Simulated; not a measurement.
# HfO2 (Fm-3m): further runs, part 2 of 2

The steps go on from the part before.

## Step 4: Relaxation of cell and atoms, RPBE

Input file input.yaml:

```yaml
crystal:
  lattice:
    - [0.0, 2.5575, 2.5575]
    - [2.5575, 0.0, 2.5575]
    - [2.5575, 2.5575, 0.0]
  atoms:
    - { symbol: Hf, position: [0.0, 0.0, 0.0] }
    - { symbol: O, position: [0.75, 0.75, 0.75] }
    - { symbol: O, position: [0.25, 0.25, 0.25] }
hamiltonian:
  xc: rpbe
  pseudopotentials: { kind: paw }
kpoints:
  mp_grid: { grid: [9, 9, 9] }
scf:
  occupations: { method: fermi_dirac, width: 0.05 }
output:
  forces: true
  stress: true
relax:
  f_tol: 0.01
  max_steps: 40
  cell: { stress_tol: 0.05 }
```

Potentials or basis: built-in PAW.

The run is started by

```console
$ dft run input.yaml --threads 2 --pin off --max-ram 5632MiB --backend cpu --events-out ev --progress --plain --runs-dir out
```

Output:

```text
Warning: RAYON_NUM_THREADS=2 ignored (pool sized by the plan → 2); use --threads N
Engine: dft, aarch64-unknown-linux-gnu
Pseudopotentials: kind: paw
Pseudopotential: Hf, paw, valence charge 26, recommended cutoff 420 eV (normal), Hf.paw
Pseudopotential: O, paw, valence charge 6, recommended cutoff 420 eV (normal), O.paw
Functional definition: RPBE
  parameter kappa = 0.804
  parameter beta = 0.06672455060314922
  exchange = rpbe_x(kappa = kappa, mu = beta*pi^2/3)
  correlation = pbe_c(beta = beta)
Crystal: 3 atoms, lattice volume = 33.456 Å³
Basis set: ecut = 420 eV, 645 PW (Γ), exchange–correlation on 50×50×50 points (8 copies of the dense FFT grid, shifted against one another)
Bands: 23, of which v1, the nominal top of the filled ones, is band 19 counted from 1 (18 counted from 0)
Symmetry: 48 space group operations
Space group: Fm-3m (ITA 225), of the structure as read, at distance tolerance 3.2e-5 Å
k-points: 35 of 729
Non-local potential: Hf, projectors of the file, l = 0: 3, l = 1: 2, l = 2: 2, l = 3: 3
Non-local potential: O, projectors of the file, l = 0: 2, l = 1: 2, l = 2: 1
PAW form: soft (Blöchl's): semilocal exchange-correlation on the pseudo side does not see the compensation charge
PAW frozen core: Hf, regenerated for the run's functional, and the local potential with it (the file was generated under x = pbe(κ = 0.804, μ = 0.2195149727645171), c = pbe(β = 0.06672455060314922))
PAW frozen core: O, regenerated for the run's functional, and the local potential with it (the file was generated under x = pbe(κ = 0.804, μ = 0.2195149727645171), c = pbe(β = 0.06672455060314922))
PAW one-centre angular grid: Hf, 590 points (default); XC on 64 Gauss nodes
PAW one-centre angular grid: O, 110 points (default); XC on 64 Gauss nodes
Initial density: superposition of atomic densities (neutral atoms: chi_scale 0, normalization atom), corrected by the library's trained network
Initial wavefunctions: pseudopotential atomic-orbital guess
Functional: x = rpbe, c = pbe(β = 0.06672455060314922)
SCF iter   1: F=—  HF=-16877.171020 eV  |F-HF|=—  |Δ(HF+E_count)|=         —  Δρ=5.06e-3  dr2=8.78e-3  ethr=1.77e-3  ⟨swp⟩=4.5  Hψ=2937  notcnv=0
preconditioner: auto → none  [insulator: Δε(μ)=3.982 eV  Ē_g=18.259 eV  σ=0.050 eV  W_gap=1.00  n_scr=14 (ndim 8)  ℏωp=38.5 eV  f_vac=0.066  D(μ)=0.00/eV (n_scr^D=0)  ε∞_Penn≈5.5]
SCF iter   2: F=—  HF=-16877.171759 eV  |F-HF|=—  |Δ(HF+E_count)|=   7.39e-4  Δρ=3.94e-3  dr2=3.12e-3  ethr=2.31e-5  ⟨swp⟩=2.0  Hψ=1741  notcnv=0
[... 67 lines left out ...]
Fermi energy:    17.373259 eV
--- Per-component energies (eV) ---
  E_band       = 27.387575
  E_kinetic    = 770.096217
  E_local      = -5841.553045  (includes V_loc(G=0)·N_el)
  E_nonlocal   = -1151.103740
  E_hartree    = 2672.720790
  E_xc         = -448.427309
  E_vxc        = -454.397536  (∫ρ·V_xc dr)
  E_paw        = -7256.751962  (= ΣΔE_a)
  E_vpaw       = 1358.899342  (= ΣTr[D̂ρ^β])
  E_aug_tail   = 0.004920  (compensation charges beyond the density's cutoff)
  E_ewald      = -5621.932655
  E_core_change = -0.227779  (= ΣΔE_core)
  E_smearing   = -0.000000  (= −TS)
  E_closure    = 0.000000  (closes the sum)
  Σ components = -16877.174564   (vs F -16877.174564, Δ=0.00e0)
--- Forces (eV/Å), atoms counted from 1 ---
  atom   1  Hf    -0.00000000     0.00000000    -0.00000000
  atom   2  O     -0.00000000    -0.00000000    -0.00000000
  atom   3  O      0.00000000     0.00000000     0.00000000
  max |Σ_I F_I| component: 5.78e-18 eV/Å
--- Stress (GPa, compression-positive) ---
        0.003079       0.000000      -0.000000
       -0.000000       0.003079      -0.000000
       -0.000000       0.000000       0.003079
  P = ⅓ Tr σ = 0.0031 GPa (0.031 kbar)
--- Relaxed structure (4 steps of the walk, 4 accepted, 2 SCFs on fresh bases) ---
  F+E_penalty+E_count = -16877.17456442 eV   max|allowed force component| = 2.371e-17 eV/Å   (the final SCF, on the basis selected at the relaxed cell)
  cell:  # Å, volume = 33.8177 Å³
    - [2.9139158813121653e-34, 2.566677678992217, 2.566677678992217]
    - [2.566677678992217, 1.0190744065791179e-34, 2.566677678992217]
    - [2.566677678992217, 2.566677678992217, 1.8948414747330477e-34]
  atoms:
    - { symbol: Hf, position: [8.342728669504894e-36, -4.534979835039389e-36, 9.38863392875722e-36] }
    - { symbol: O, position: [0.7499999999999999, 0.7499999999999999, 0.7499999999999999] }
    - { symbol: O, position: [0.24999999999999997, 0.24999999999999997, 0.24999999999999997] }
```

Wall time 5.3 s (2 threads of Arm Neoverse V1, shared host); peak memory 0.32 GiB.

What came out:

* Free energy: -16877.1746 eV
* Relaxed volume: 11.27 Å³/atom
* Relaxed cell: a = 3.630 Å, b = 3.630 Å, c = 3.630 Å, α = 60.00°, β = 60.00°, γ = 60.00°
* Space group after relaxing (to 0.05 Å): Fm-3m (No. 225)
* Energy gained by relaxing: 1.0 meV/atom
* Ionic steps: 6
* Pressure after relaxing: 0.0 GPa
* Band gap on the k mesh: 3.91 eV

The path:
```
step  energy change (eV)  largest force (eV/Å)  volume (Å³)
   1              0.0000                0.0000        33.46
   2             -0.0006                0.0000        33.88
   3             -0.0011                0.0000        33.81
   4             -0.0028                0.0000        33.81
   5             -0.0028                0.0000        33.82
   6             -0.0029                0.0000        33.82
```

Final structure:
```cif
data_structure
_symmetry_space_group_name_H-M 'P 1'
_symmetry_Int_Tables_number 1
_cell_length_a 3.6298
_cell_length_b 3.6298
_cell_length_c 3.6298
_cell_angle_alpha 60.000
_cell_angle_beta 60.000
_cell_angle_gamma 60.000
_cell_volume 33.82
loop_
_atom_site_label
_atom_site_type_symbol
_atom_site_fract_x
_atom_site_fract_y
_atom_site_fract_z
_atom_site_occupancy
Hf1 Hf 0.00000 0.00000 0.00000 1
O1 O 0.75000 0.75000 0.75000 1
O2 O 0.25000 0.25000 0.25000 1
```

Caveat: odd divisions of the mesh miss points on the zone boundary, where band edges often lie, so the gap on the mesh can be too wide; the plane-wave basis is chosen anew once the cell has moved, so the energies of steps on either side of that aren't comparable; the pressure holds a Pulay correction of +0.7 GPa for the finite cutoff; spin-orbit coupling is left out, which moves the levels of the heavy elements; the PAW data sets come from PBE, with cores solved anew for the run's functional, which leaves a small shift of forces and pressure. Zero-point motion and thermal expansion aren't in these numbers.

## Step 5: Overview

```csv
level,gap on the mesh (eV),pressure (GPa),relaxed volume (Å³/atom)
LDA,3.79,0.0,10.42
PBEsol,3.81,0.0,10.69
RPBE,3.91,0.0,11.27
```

Alike in all rows: task relaxation of cell and atoms; potentials or basis built-in PAW; no spin polarisation; cell relaxed; k mesh 9 × 9 × 9; cutoff (eV) 420; smearing fermi-dirac 0.05 eV.

Caveats: odd divisions of the mesh miss points on the zone boundary, where band edges often lie, so the gap on the mesh can be too wide; the plane-wave basis is chosen anew once the cell has moved, so the energies of steps on either side of that aren't comparable; spin-orbit coupling is left out, which moves the levels of the heavy elements; the PAW data sets come from PBE, with cores solved anew for the run's functional, which leaves a small shift of forces and pressure.

Absolute energies hang on the potentials; compare differences alone.
